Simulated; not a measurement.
How far is PAW off for Ru?

```xyz
2
Lattice="2.7078 0.0000 0.0000 -1.3539 2.3450 0.0000 0.0000 0.0000 4.2681" Properties=species:S:1:pos:R:3 pbc="T T T"
Ru    0.0000    1.5634    1.0670
Ru    1.3539    0.7817    3.2011
```

Atoms are numbered in the order listed.

The cell is the one relaxed in the Materials Project (mp-33), not relaxed further here; entries there can be hypothetical.

Methods: DFT, r2SCAN, PAW with the program's default frozen-core files, scalar-relativistic; DFT, r2SCAN, all-electron PAW with datasets made for the crystal, scalar-relativistic; DFT, r2SCAN, all-electron LAPW, scalar-relativistic.

For PAW: a Γ-centred 14×14×8 k mesh, Fermi–Dirac smearing of 0.05 eV, cutoff 500 eV, no spin polarisation; the PAW files were made with PBE, and the program remakes their frozen cores for this functional. The crystal-made all-electron datasets (AE datasets) take a cutoff of 300 eV at this cell. LAPW targets a basis error of 1 meV/atom. The runs share mesh, smearing and spin set-up. Plane-wave (PAW) pressures include the program's estimate of the Pulay term.

Stress and pressure are positive in compression.

Spin–orbit coupling is left out, which moves gradients at and beside heavy atoms by some per cent and at worst by a factor of two.

In a metal, gradients converge slowly with the k mesh: the values move by tens of per cent from one mesh to another, at times in sign, so only the comparison on one mesh counts.

Levels count from the Fermi level.

| quantity | PAW | AE datasets | LAPW |
| --- | --- | --- | --- |
| pressure (GPa) | -1.36 | -1.30 | -1.28 |
| stress xx (GPa) | -1.23 | -1.17 | -1.15 |
| stress zz (GPa) | -1.63 | -1.56 | -1.55 |
| highest filled level at L (eV) | -1.122 | -1.121 | -1.121 |
| lowest empty level at L (eV) | 0.469 | 0.468 | 0.468 |
| highest filled level at M (eV) | -1.555 | -1.553 | -1.553 |
| lowest empty level at M (eV) | 1.464 | 1.464 | 1.464 |
| field gradient Vzz at Ru1 (10²¹ V/m²) | -1.00 | -1.09 | – |

PAW's pressure differs from the LAPW value by -0.08 GPa.

Time and hardware: 3 timed runs behind this (inputs of 2 atoms) took 35 to 73 s of wall time each, on one thread (processor not recorded). The program was a development build.
